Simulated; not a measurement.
The system is Fe3Se4.

```xyz
7
Lattice="6.3518 -1.7705 0.0000 6.3518 1.7705 0.0000 -2.8599 0.0000 5.5100" Properties=species:S:1:pos:R:3 pbc="T T T"
Se    0.3917    0.0000    2.6156
Se    9.4521    0.0000    2.8944
Se    5.0529    0.0000    5.2219
Se    4.7909    0.0000    0.2882
Fe    4.9219    0.0000    2.7550
Fe    7.3295    0.0000    4.4091
Fe    2.5143    0.0000    1.1009
```

| Item | Value |
| --- | --- |
| Program | unnamed code |
| Task | relaxation of cell and atoms |
| Functional | PBEsol |
| Potentials or basis | built-in PAW |
| Cutoff | 420 eV (not typed: the program's choice for these potentials) |
| k mesh | 8 × 8 × 5 |
| Occupations | fermi-dirac, width 0.05 eV |
| Spin | collinear spin, ferromagnetic start |
| Starting moments | [0.0, 0.0, 0.0, 0.0, 3.0, 3.0, 3.0] μB |

At the start: volume 17.70 Å³/atom.

**Question.** How do energy, volume and symmetry change on relaxing?

**Answer.** It ends after 10 steps and the volume is 15.20 Å³/atom (-14.2 %); space group C2/m (No. 12, to 0.05 Å); moment 2.94 μB per cell.

The path:
```
step  energy change (eV)  largest force (eV/Å)  volume (Å³)
   1              0.0000                0.5552       123.93
   2             -0.5669                0.6885       109.14
   3             -0.6356                0.3767       106.38
   4             -0.6606                0.0870       107.85
   5             -0.6688                0.0882       107.38
   6             -0.6736                0.0635       106.95
   7             -0.6756                0.0212       106.51
   8             -0.6760                0.0140       106.43
   9             -0.6760                0.0029       106.38
  10             -0.6720                0.0027       106.38
```

Final structure:
```
CELL_PARAMETERS angstrom
5.88819 -1.71414 -0.01898
5.88819 1.71414 -0.01898
-2.66758 0.00000 5.27847
ATOMIC_POSITIONS crystal
Se 0.13721 0.13721 0.48071
Se 0.86279 0.86279 0.51929
Se 0.60780 0.60780 0.94573
Se 0.39220 0.39220 0.05427
Fe 0.50000 0.50000 0.50000
Fe 0.76353 0.76353 0.80759
Fe 0.23647 0.23647 0.19241
```

Caveat: the plane-wave basis is chosen anew once the cell has moved, so the energies of steps on either side of that aren't comparable; only a ferromagnetic start was run, and an antiferromagnetic order may lie lower in energy; the PAW data sets come from PBE, with cores solved anew for the run's functional, which leaves a small shift of forces and pressure.

The PBEsol cell relaxation behind this (7 atoms in its input) needed 7 min (wall time) on 4 threads of Intel Xeon Platinum 8259CL (Skylake/Cascade Lake), with a peak memory of 1.6 GiB. The command was `dft run input.yaml --threads 4 --pin off --max-ram 11264MiB --backend cpu --events-out ev --progress --plain --runs-dir out`. The host was shared, and the program was a development build.
